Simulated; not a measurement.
**LaSe, one cell by several methods**

```
La Se
1.0
     0.00000    3.02400    3.02400
     3.02400    0.00000    3.02400
     3.02400    3.02400    0.00000
La Se
1 1
Direct
  0.00000 0.00000 0.00000
  0.50000 0.50000 0.50000
```

Atoms are numbered in the order listed.

The cell is COD entry 1537354, as deposited and not checked against the literature; nothing was relaxed.

Spin–orbit coupling is left out, though it moves levels of the heavy atoms by tenths of an eV or more.

Levels of theory: DFT, r2SCAN, PAW with the program's default frozen-core files, scalar-relativistic; DFT, r2SCAN, all-electron LAPW, scalar-relativistic.

For PAW: a Γ-centred 7×7×7 k mesh, Fermi–Dirac smearing of 0.02 eV, cutoff 500 eV, no spin polarisation; the PAW files were made with PBE, and the program remakes their frozen cores for this functional. LAPW targets a basis error of 0.25 meV/atom. The runs share mesh, smearing and spin set-up. Plane-wave (PAW) pressures include the program's estimate of the Pulay term.

Stress and pressure are positive in compression.

Levels count from the Fermi level.

```
                      quantity     PAW    LAPW
                pressure (GPa)    2.29    2.31
highest filled level at X (eV)  -1.959  -1.961
  lowest empty level at X (eV)   1.560   1.580
highest filled level at U (eV)  -0.593  -0.594
  lowest empty level at U (eV)   1.353   1.369
highest filled level at W (eV)  -4.239  -4.241
  lowest empty level at W (eV)   0.382   0.384
```

PAW's pressure differs from the LAPW value by -0.02 GPa.

Timing: of two timed runs behind this (inputs of 2 atoms), the shorter needed 8.6 s of wall time and the longer 28 s, on one thread (processor not recorded). The program was a development build.
